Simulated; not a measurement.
Crystal: Hf2H2Pd.

```xyz
5
Lattice="-1.6204 1.6204 6.0309 1.6204 -1.6204 6.0309 1.6204 1.6204 -6.0309" Properties=species:S:1:pos:R:3 pbc="T T T"
Hf    0.0000    0.0000    4.3258
Hf    0.0000    0.0000    7.7360
Pd    0.0000    0.0000    0.0000
H     1.6204    0.0000    3.0155
H     0.0000    1.6204    3.0155
```

The cell comes from a database or a generator and needn't be the stable form of this composition.

Program: an electronic-structure code. Alike in all runs: task band structure; level r2SCAN+U; potentials or basis built-in PAW; no spin polarisation; cell as given; k mesh 11 × 11 × 11; cutoff (eV) 500; smearing fermi-dirac 0.05 eV.

**Question.** Order these runs on this cell by their pressure, lowest first.
A. U Hf d U = 3 eV, Pd d U = 3 eV
B. U Hf d U = 5 eV, Pd d U = 5 eV
C. U Hf d U = 6 eV, Pd d U = 6 eV
D. U Hf d U = 2 eV, Pd d U = 2 eV
E. U Hf d U = 4 eV, Pd d U = 4 eV

**Answer.** D (0.7 GPa), A (2.2 GPa), E (3.9 GPa), B (5.8 GPa), C (7.8 GPa).

Caveats: U without spin polarisation on a metal has little footing; the PAW data sets come from PBE, with cores solved anew for the run's functional, which leaves a small shift of forces and pressure; the U is typed as a test and isn't derived for this compound.

Timing: 5 timed runs behind this (r2SCAN+U band structure; inputs of 5 atoms) took 79 s to 1.8 min of wall time each (median 93 s), on 2 threads of Arm Neoverse N1. Launch command: `dft run input.yaml --threads 2 --pin off --max-ram 5632MiB --backend cpu --events-out ev --progress --plain --runs-dir out`. The hosts were shared, and the program was a development build.
